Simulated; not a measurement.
AgAu:

```
CELL_PARAMETERS angstrom
2.93517 0.00000 0.00000
-1.46758 2.54193 0.00000
0.00000 0.00000 4.69691
ATOMIC_POSITIONS crystal
Au 0.66667 0.33333 0.00000
Ag 0.00000 0.00000 0.50000
```

The cell comes from a database or a generator and needn't be the stable form of this composition.

Base run:

```yaml
Program: an electronic-structure code
Functional: r2SCAN
Potentials_or_basis: all-electron LAPW, scalar-relativistic
Cutoff: 242 eV (chosen from the basis error)
Basis_error_allowed: 0.001 eV/atom
k_mesh: 10 × 10 × 6
Occupations: fermi-dirac, width 0.05 eV
Spin: no spin polarisation
```

Its results: pressure -0.3 GPa.

Task: The run is repeated on the same cell with these changes: functional from r2SCAN to PBEsol. What comes out?

Result: Pressure -4.9 GPa.

Of two timed runs behind this (inputs of 2 atoms), the shorter needed 38 s of wall time and the longer 51 s, on one thread of Arm Neoverse V2. The hosts were shared, and the program was a development build.
